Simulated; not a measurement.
**ThH2: the effect of functional**

Crystal: ThH2.

```
Th H
1.0
    -2.05000    2.05000    2.51500
     2.05000   -2.05000    2.51500
     2.05000    2.05000   -2.51500
Th H
1 2
Cartesian
  0.0000 0.0000 0.0000
  2.0500 0.0000 1.2575
  0.0000 2.0500 1.2575
```

Alike in all runs:

* Program: an electronic-structure code
* Task: band structure
* Potentials or basis: built-in PAW
* k mesh: 9 × 9 × 9
* Occupations: fermi-dirac, width 0.05 eV
* Spin: no spin polarisation

```csv
functional,cutoff,pressure (GPa)
LDA,420 eV (not typed: the program's choice for these potentials),?
PBEsol,420 eV (not typed: the program's choice for these potentials),-6.0
RPBE,420 eV (not typed: the program's choice for these potentials),-1.9
revPBE,420 eV (not typed: the program's choice for these potentials),-2.3
BLYP,420 eV (not typed: the program's choice for these potentials),0.5
r2SCAN,500 eV (not typed: the program's choice for these potentials),-3.3
```

What does the run with functional LDA give?

Pressure -7.3 GPa.

Caveats: the PAW data sets come from PBE, with cores solved anew for the run's functional, which leaves a small shift of forces and pressure; the magnetic or orbital state may not be the lowest (some runs).

Runs at the PBE level aren't shown here.

Wall time of the runs with 3 atoms in the input: LDA band structure, 2.4 s; PBEsol band structure, 2.5 s; revPBE band structure, 2.6 s; BLYP band structure, 3.2 s; RPBE band structure, 3.2 s; r2SCAN band structure, 6 s. They ran on 2 threads of Arm Neoverse V1. Each time covers all that its run computed. The hosts were shared with other jobs. The program was a development build.
